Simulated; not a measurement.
## C on a Sn site in SnO2

Method: DFT PBE, scalar-relativistic, plane waves, PAW. Settings: 420 eV cutoff, 3×3×3 k-mesh, Gaussian smearing of 0.01 eV, collinear spin in charge +1, -1 alone.

Host crystal, relaxed:

```
Sn O
1.0
     4.82719    0.00000    0.00000
     0.00000    4.82719    0.00000
     0.00000    0.00000    3.23815
Sn O
2 4
Direct
  0.50000 0.50000 0.50000
  0.00000 0.00000 0.00000
  0.19342 0.80658 0.50000
  0.80658 0.19342 0.50000
  0.30658 0.30658 0.00000
  0.69342 0.69342 0.00000
```

Supercell of 24 atoms, rows in host cell vectors: 1 -1 0; -1 -1 0; 0 1 -2. Atoms relax at the host's cell from a start displaced at random by 0.05 Å near the defect, so other minima may exist. The cell is small, so energies carry finite-size errors of tenths of an eV. The host's Kohn–Sham gap is 0.68 eV. Atoms are taken from and returned to the elements' standard states. Charged cells are corrected for image charges with the computed static dielectric tensor (mean 13.0) and aligned with the host's potential at far atoms (alignment terms reach 1.24 eV; the program doubts the alignment in some charges, where it is up to 1.24 eV). No band-filling term is added, and the Fermi level counts from the host's valence band top.

Starting moments were lost in some runs.

Defect: C on a Sn site set at (0.500, 0.500, 0.500) of the host cell. In charges +1, 0, -1 some atom moved by up to 1.1 Å, so the relaxed defect can differ in kind from the start. Before relaxation its nearest neighbours are 6 O at 2.09 Å.

```tsv
charge	E_f at the valence band top (eV)	over the neutral state (eV)	moment (μB)	largest move (Å)	atoms near the site
+1	4.77	-0.22	1.00	1.14	1 O at 1.25 Å, 1 O at 1.33 Å, 1 O at 1.34 Å, 1 Sn at 2.54 Å, 1 O at 2.70 Å, 1 Sn at 2.92 Å
0	4.99	0.00	0.00	1.12	1 O at 1.25 Å, 2 O at 1.33 Å, 1 Sn at 2.56 Å, 1 O at 2.65 Å, 1 Sn at 2.91 Å
-1	7.37	2.38	0.00	1.08	1 O at 1.26 Å, 2 O at 1.32 Å, 1 Sn at 2.58 Å, 1 O at 2.68 Å, 1 Sn at 2.94 Å
```

Among the charges computed the stable one is +1 at the valence band top, changing to 0 at 0.22 eV. In charge -1 the extra carrier would gain by moving to a band edge of the host, so it isn't bound in the gap. In charge -1 the cell has partly filled bands: a level of the defect may be part filled, the carrier may sit in the host's bands, or levels may cross between the k points, so transitions that involve it are doubtful. Without the alignment that the program doubts, the level (+1/0) would lie at -1.03 eV, outside the gap, so these runs don't decide whether the defect changes charge there.

Run times: 7 of the runs behind this (inputs of 2 to 24 atoms) took 2.5 s to 12 min of wall time each (median 39 s), on 1 to 4 threads of Intel Xeon 6975P-C (Granite Rapids) or Intel Xeon Platinum 8488C (Sapphire Rapids), where recorded. Of these: PBE single point, 4.1 s on 4 threads; PBE relaxation (3 runs), 2.8 to 12 min each on 4 threads. Launch command of the longest: `dft run input.yaml --threads 4 --pin off --max-ram 10240MiB --backend cpu --events-out ev --progress --plain --runs-dir out`. Each time covers all that its run computed. Some machines were shared, so the times are rough. The program was a development build.
